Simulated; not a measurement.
Crystal: BiSe.

```
Bi Se
1.0
     0.00000    2.99500    2.99500
     2.99500    0.00000    2.99500
     2.99500    2.99500    0.00000
Bi Se
1 1
Direct
  0.00000 0.00000 0.00000
  0.50000 0.50000 0.50000
```

Measurements of this composition are mostly on another form, of space group No. 164.

Base run:

- Program: an electronic-structure code
- Functional: PBE
- Potentials or basis: built-in PAW
- Cutoff: 420 eV (not typed: the program's choice for these potentials)
- k mesh: 6 × 6 × 6
- Occupations: fermi-dirac, width 0.05 eV
- Spin: spin-orbit coupling, no magnetisation

Its results: band gap on the k mesh none (metal or under the smearing width); pressure 7.3 GPa.

Task: The run is repeated on the same cell with these changes: functional from PBE to LDA. What comes out?

Result: Band gap on the k mesh none (metal or under the smearing width); pressure 2.5 GPa.

LDA binds more tightly than PBE, so the same cell stands under less pressure.

Caveats: the PAW data sets come from PBE, with cores solved anew for the run's functional, which leaves a small shift of forces and pressure (some runs).

Wall-clock times with 2 atoms in the input: PBE band structure with spin-orbit coupling, 18 s; LDA band structure with spin-orbit coupling, 19 s. They ran on 2 threads of Arm Neoverse V2. The times give a sense of scale, and aren't a controlled comparison. The hosts were shared, and the program was a development build.
